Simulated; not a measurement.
Structures of ZrB: which is lowest?

Plane-wave DFT with scalar-relativistic PAW potentials, cutoff 420 eV, Γ-centred meshes chosen by cell and gap, Gaussian smearing with energies taken to zero width. Every cell was relaxed (cell and atoms) in a run of its own, within the symmetry of its start. Functional: PBEsol.

Relaxed structures (starts from databases or built by putting these elements on another compound's sites):
A. Fm-3m, 2 atoms in the computed cell, a = 4.862 Å; sites (symmetry × multiplicity) Zr m-3m × 4, B m-3m × 4; start: database
B. P4/mmm, 2 atoms in the computed cell, a = 2.829 Å, c = 3.329 Å; sites (symmetry × multiplicity) Zr 4/mmm × 1, B 4/mmm × 1; start: built

Question: Rank them by energy. Could pressure change the order?

Answer:
| structure | group | E − E(lowest) (meV/atom) | V (Å³/atom) | gap on mesh (eV) |
| --- | --- | --- | --- | --- |
| A | Fm-3m | 0.0 | 14.37 | 0.00 |
| B | P4/mmm | 403 | 13.32 | 0.00 |

A is lowest, 403 meV/atom under B. B is denser by 1.04 Å³/atom, so pressure favours it: ΔE/ΔV, with ΔE in eV and 1 eV/Å³ = 160.2 GPa, gives about 62 GPa for equal enthalpy if both cells were rigid; at such pressures compression changes ΔV much, so this is a scale only. Other structures may lie lower than all of these, and vibrations aren't counted.

Of two timed runs behind this (PBEsol cell relaxation; inputs of 2 atoms), the shorter needed 2.6 s of wall time and the longer 54 s, on 1 to 4 threads of AMD EPYC 7R43 (Zen 3), where recorded. Some hosts were shared, and the program was a development build.
